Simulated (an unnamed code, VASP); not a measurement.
Two plane-wave programs on SiS2

File INCAR:

```
PREC = Accurate ; ENCUT = 520
EDIFF = 1E-7 ; ISMEAR = -1
SIGMA = 0.05 ; LREAL = False
LASPH = True ; NELM = 100
ALGO = Normal ; ISIF = 2
LWAVE = False ; LCHARG = False
GGA = PE ; NBANDS = 25
```

Contents of KPOINTS:

```
Automatic mesh
0
Gamma
  7 7 7
```

Contents of POSCAR:

```
SiS2
1.0
   -2.7420477299      2.7420477299      4.2783648576
    2.7420477299     -2.7420477299      4.2783648576
    2.7420477299      2.7420477299     -4.2783648576
S Si
4 2
Direct
    0.6579888700      0.6250000000      0.5329888700
    0.3750000000      0.9079888700      0.0329888700
    0.8750000000      0.3420111300      0.9670111300
    0.0920111300      0.1250000000      0.4670111300
    0.0000000000      0.0000000000      0.0000000000
    0.7500000000      0.2500000000      0.5000000000
```

Contents of input.yaml:

```yaml
crystal:
  lattice:
    - [-2.7420477299, 2.7420477299, 4.2783648576]
    - [2.7420477299, -2.7420477299, 4.2783648576]
    - [2.7420477299, 2.7420477299, -4.2783648576]
  atoms:
    - { symbol: S, position: [0.65798887, 0.625, 0.53298887] }
    - { symbol: S, position: [0.375, 0.90798887, 0.03298887] }
    - { symbol: S, position: [0.875, 0.34201113, 0.96701113] }
    - { symbol: S, position: [0.09201113, 0.125, 0.46701113] }
    - { symbol: Si, position: [0.0, 0.0, 0.0] }
    - { symbol: Si, position: [0.75, 0.25, 0.5] }
hamiltonian:
  xc: pbe
  pseudopotentials: { kind: paw }
kpoints:
  mp_grid: { grid: [7, 7, 7] }
scf:
  occupations: { method: fermi_dirac, width: 0.05 }
output:
  forces: true
  stress: true
  eigenvalues: true
```

Change from the starting cell: volume scaled by 0.96.

Alike in both runs: task single point; functional PBE; k mesh 7 × 7 × 7; occupations fermi-dirac, width 0.05 eV; no spin polarisation.

|  | VASP | unnamed code |
| --- | --- | --- |
| version | VASP 6.6.1 | unnamed code |
| potentials or method | VASP PAW PBE potentials, release 64 (S, Si) | unnamed-code PAW |
| plane-wave cutoff (eV) | 520 | 420 |
| valence electrons in the cell | 32 | 32 |

```tsv
	VASP	unnamed code	unnamed code less VASP
gap on the k mesh at the Fermi level (eV)	3.20	3.18	-0.021
least direct gap on the mesh (eV)	3.29	3.28	-0.012
pressure (GPa)	5.5	5.8	+0.29
largest component of the traceless stress (GPa)	0.89	0.95	+0.066
rms of the force components (eV/Å)	0.327	0.345	+0.0177
```

Atom by atom the forces differ by 0.018 eV/Å (rms over components). With one functional, cell and mesh, what is left measures potentials, basis and numerics.

Caveats: an odd mesh through Γ misses points on the zone boundary, where band edges often lie (VASP); odd divisions of the mesh miss points on the zone boundary, where band edges often lie, so the gap on the mesh can be too wide (unnamed code).

How long it took:

- unnamed code: 5.1 s of wall time on 2 threads of an Arm Neoverse V1, started by `dft run input.yaml --threads 2 --pin off --max-ram 5120MiB --backend cpu --events-out ev --progress --plain --runs-dir out`.

Each time is that of a single run on a shared host, so it is rough. A time includes anything else that the run computed. The unnamed code was a development build.
